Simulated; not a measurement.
# GaIr (Pm-3m), two-dimensional strain map

Theory: DFT PBE, scalar-relativistic, plane waves, PAW. Settings: plane waves to 420 eV, k-mesh 16×16×16 (Γ-centred), Gaussian smearing 0.15 eV. Spin–orbit coupling is left out, which can shift energies with elements as heavy as these. No spin polarisation. Energies are free energies at this smearing, counted from the undisturbed cell; pressure is positive in compression.

The undisturbed cell (as given, not relaxed at this level; it stands at 12.9 GPa, and it needn't be the usual structure):

```
Ga Ir
1.0
     3.00400    0.00000    0.00000
     0.00000    3.00400    0.00000
     0.00000    0.00000    3.00400
Ga Ir
1 1
Direct
  0.00000 0.00000 0.00000
  0.50000 0.50000 0.50000
```

The cell is strained by p along both x and y and by q along z, fractional coordinates fixed. Points are written (p, q).

Energy above the undisturbed cell in meV/atom (a dash: not computed):

```csv
p \ q,-0.080,0.000,0.080
-0.080,1165.3,558.5,229.8
0.000,216.6,0.0,-20.4
0.080,99.6,81.4,–
```

Pressure in GPa:

```csv
p \ q,-0.080,0.000,0.080
-0.080,137.6,82.1,45.4
0.000,42.4,12.9,-4.9
0.080,-0.4,-16.5,–
```

Run times: 8 of the runs behind this (PBE single point; inputs of 2 atoms) took 4.4 to 14 s of wall time each (median 11 s), on one thread (processor not recorded). Launch command: `dft run input.yaml --threads 1 --pin off --max-ram 1228MiB --backend cpu --events-out ev --progress --plain --runs-dir out`. The program was a development build.
